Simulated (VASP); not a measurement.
Crystal: Cu3Pd.

```
CELL_PARAMETERS angstrom
3.69000 0.00000 0.00000
0.00000 3.69000 0.00000
0.00000 0.00000 3.69000
ATOMIC_POSITIONS crystal
Cu 0.00000 0.50000 0.50000
Cu 0.50000 0.00000 0.50000
Cu 0.50000 0.50000 0.00000
Pd 0.00000 0.00000 0.00000
```

| Property | Result |
| --- | --- |
| Program | VASP 6.6.1 |
| Task | relaxation of cell and atoms |
| Functional | PBE |
| Potentials or basis | VASP PAW PBE potentials, release 64 (Cu, Pd) |
| Cutoff | 600 eV |
| k mesh | 10 × 10 × 10 |
| Occupations | methfessel-paxton, width 0.1 eV |
| Spin | no spin polarisation |

At the start: pressure 4.1 GPa; volume 12.56 Å³/atom.

Problem. How do energy, volume and symmetry change on relaxing?

Solution. Over 3 steps the energy falls by 4.1 meV/atom and the volume is 12.89 Å³/atom (+2.6 %); space group Pm-3m (No. 221, to 0.05 Å).

Step by step:
| step | energy change (eV) | largest force (eV/Å) | pressure (GPa) | volume (Å³) |
| --- | --- | --- | --- | --- |
| 1 | 0.0000 | 0.0000 | 4.14 | 50.24 |
| 2 | -0.0069 | 0.0000 | -2.75 | 52.64 |
| 3 | -0.0165 | 0.0000 | 0.05 | 51.57 |

Final structure:
```cif
data_structure
_symmetry_space_group_name_H-M 'P 1'
_symmetry_Int_Tables_number 1
_cell_length_a 3.7222
_cell_length_b 3.7222
_cell_length_c 3.7222
_cell_angle_alpha 90.000
_cell_angle_beta 90.000
_cell_angle_gamma 90.000
_cell_volume 51.57
loop_
_atom_site_label
_atom_site_type_symbol
_atom_site_fract_x
_atom_site_fract_y
_atom_site_fract_z
_atom_site_occupancy
Cu1 Cu 0.00000 0.50000 0.50000 1
Cu2 Cu 0.50000 0.00000 0.50000 1
Cu3 Cu 0.50000 0.50000 0.00000 1
Pd1 Pd 0.00000 0.00000 0.00000 1
```

Run time: the PBE cell relaxation behind this (4 atoms in its input) took 3.2 min on one MPI rank of Intel Xeon Platinum 8259CL (Skylake/Cascade Lake). The command was `mpirun -np 1 vasp_std > vasp.out`. The host was shared, so the time is rough.
